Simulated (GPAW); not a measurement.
Runs of GPAW 26.7.0 on Pb. It takes space group P6_3/mmc (No. 194, hexagonal). The conventional cell has a = 3.480 Å, b = 3.480 Å, c = 5.590 Å, α = 90.00°, β = 90.00°, γ = 120.00°. Pb (site symmetry -6m2) has 12 Pb at 3.44 to 3.48 Å as nearest neighbours. This isn't the form of Pb at room conditions, which is fcc.

| task | level | potentials or basis | cell | optimizer | fmax | max steps | convergence | ranks | gap on the mesh (eV) | pressure (GPa) | relaxed volume (Å³/atom) |
| --- | --- | --- | --- | --- | --- | --- | --- | --- | --- | --- | --- |
| relaxation of cell and atoms | PBEsol | PAW data sets generated in the run's folder for this functional, pw | relaxed | BFGS | 0.02 eV/Å | 60 | density=1e-05 forces=0.0001 | - | none | 0.0 | (a) |
| relaxation of cell and atoms | PBEsol+D3(BJ)+ATM | PAW data sets generated in the run's folder for this functional, pw | relaxed | BFGS | 0.02 eV/Å | 60 | density=1e-05 forces=0.0001 | - | none | 0.0 | 28.27 |
| relaxation of cell and atoms | PBEsol+D3(BJ) | PAW data sets generated in the run's folder for this functional, pw | relaxed | BFGS | 0.02 eV/Å | 60 | density=1e-05 forces=0.0001 | - | none | 0.0 | 28.14 |
| relaxation of cell and atoms | PBEsol+D4 | PAW data sets generated in the run's folder for this functional, pw | relaxed | BFGS | 0.02 eV/Å | 60 | density=1e-05 forces=0.0001 | - | none | 0.0 | 28.79 |

Alike in all rows: no spin polarisation; k mesh 7 × 7 × 4; cutoff (eV) 600; smearing fermi-dirac 0.05 eV.

Question: Fill in the values left out.

Answer: (a) 29.59.

Caveats: the real-space grid changes only in steps as the cell moves; pairwise dispersion overbinds metals, which lowers pressure and volume (some runs).

A k mesh can miss the band edges, and the runs leave out spin-orbit coupling on Pb.

A gap of «none» marks a metal or a gap under the smearing width.

Timing: 4 timed runs behind this (inputs of 2 atoms) took 62 to 89 s of wall time each, on one thread of Arm Neoverse V2. Of these: PBEsol cell relaxation, 62 s; PBEsol+D4 cell relaxation, 63 s; PBEsol+D3(BJ) cell relaxation, 87 s. This isn't a like-for-like benchmark. The hosts were shared with other jobs, which can slow a run.
